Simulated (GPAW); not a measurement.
Wanted: an ASE script for a GPAW 26.7.0 run.

```
Task                : single point
Functional          : PBE
Potentials or basis : GPAW PAW data sets (gpaw-data 1.2.1)
Cutoff              : 700 eV
Basis               : pw
k mesh              : 6 × 6 × 3
Occupations         : fermi-dirac, width 0.05 eV
Spin                : no spin polarisation
Maxiter             : 60
```

The structure of GaP lies in GaP.xyz:

```xyz
4
Lattice="3.8417188846 0.0000000000 0.0000000000 -1.9208594423 3.3270261483 0.0000000000 0.0000000000 0.0000000000 6.3329327300" Properties=species:S:1:pos:R:3 pbc="T T T"
Ga    -0.0000000002      2.2180174323      0.0003450815
Ga     1.9208594425      1.1090087160      3.1668114465
P     -0.0000000002      2.2180174323      2.3681717595
P      1.9208594425      1.1090087160      5.5346381245
```

Measurements of this composition are mostly on another form, of space group No. 216.

The input as run:

run.py

```python
from ase.dft.bandgap import bandgap
from ase.io import read, write
from ase.units import GPa
from gpaw import GPAW, PW

atoms = read('GaP.xyz')

calc = GPAW(mode=PW(700),
            xc='PBE',
            kpts={'size': (6, 6, 3), 'gamma': True},
            occupations={'name': 'fermi-dirac', 'width': 0.05},
            nbands=18,
            convergence={'density': 1e-05, 'energy': 1e-05},
            maxiter=60,
            txt='gpaw.txt')
atoms.calc = calc
energy = atoms.get_potential_energy()
forces = atoms.get_forces()
stress = atoms.get_stress()
calc.write('gs.gpw')
write('result.traj', atoms)
print(f'Energy: {energy:.6f} eV')
print('Forces (eV/A):')
print(forces.round(4))
print('Stress (GPa):', (stress / GPa).round(3))
print('Fermi level:', round(calc.get_fermi_level(), 4), 'eV')
print(f'Gap: {bandgap(calc)[0]:.4f} eV, direct: {bandgap(calc, direct=True)[0]:.4f} eV')
```

Potentials or basis: GPAW PAW data sets (gpaw-data 1.2.1), pw.

Run with:

```console
$ OMP_NUM_THREADS=1 python run.py
```

It gave:

```yaml
Pressure: 4.6 GPa
Largest_force: 0.015 eV/Å
Band_gap_on_the_k_mesh: 1.41 eV, direct
```

Caveat: an odd mesh through Γ misses points on the zone boundary, where band edges often lie.

Wall time 16 s on 1 thread of Arm Neoverse V2, on a shared host, peak memory 0.18 GiB.
